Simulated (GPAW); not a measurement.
ZrB2:

```
Zr B
1.0
     3.17000    0.00000    0.00000
    -1.58500    2.74530    0.00000
     0.00000    0.00000    3.53300
Zr B
1 2
Direct
  0.00000 0.00000 0.00000
  0.66667 0.33333 0.50000
  0.33333 0.66667 0.50000
```

- Program: GPAW 26.7.0
- Task: relaxation of cell and atoms
- Functional: PBEsol
- Dispersion: D3
- Potentials or basis: PAW data sets generated in the run's folder for this functional
- Cutoff: 800 eV
- Basis: pw
- k mesh: 7 × 7 × 5
- Occupations: fermi-dirac, width 0.05 eV
- Spin: no spin polarisation

At the start: pressure -8.6 GPa; volume 10.25 Å³/atom.

Where does the relaxation end?

Over 7 steps the energy falls by 9.7 meV/atom and the volume is 9.90 Å³/atom (-3.4 %); space group P6/mmm (No. 191, to 0.05 Å).

The path:
```csv
step,energy change (eV),largest force (eV/Å),pressure (GPa),volume (Å³)
1,0.0000,0.0000,-8.64,30.75
2,-0.0114,0.0000,-6.81,30.50
3,-0.0287,0.0000,0.30,29.65
4,-0.0288,0.0000,0.04,29.67
5,-0.0289,0.0000,-0.18,29.70
6,-0.0291,0.0000,-0.24,29.70
7,-0.0291,0.0000,-0.11,29.69
```

Final structure:
```
CELL_PARAMETERS angstrom
3.13939 0.00000 0.00000
-1.56969 2.71879 0.00000
0.00000 0.00000 3.47812
ATOMIC_POSITIONS crystal
Zr 0.00000 0.00000 0.00000
B 0.66667 0.33333 0.50000
B 0.33333 0.66667 0.50000
```

Caveat: the real-space grid changes only in steps as the cell moves; pairwise dispersion overbinds metals, which lowers pressure and volume.

Run time: the PBEsol+D3 cell relaxation behind this (3 atoms in its input) took 80 s of wall time on one thread of Arm Neoverse V1. The host was shared with other jobs, which can slow a run.
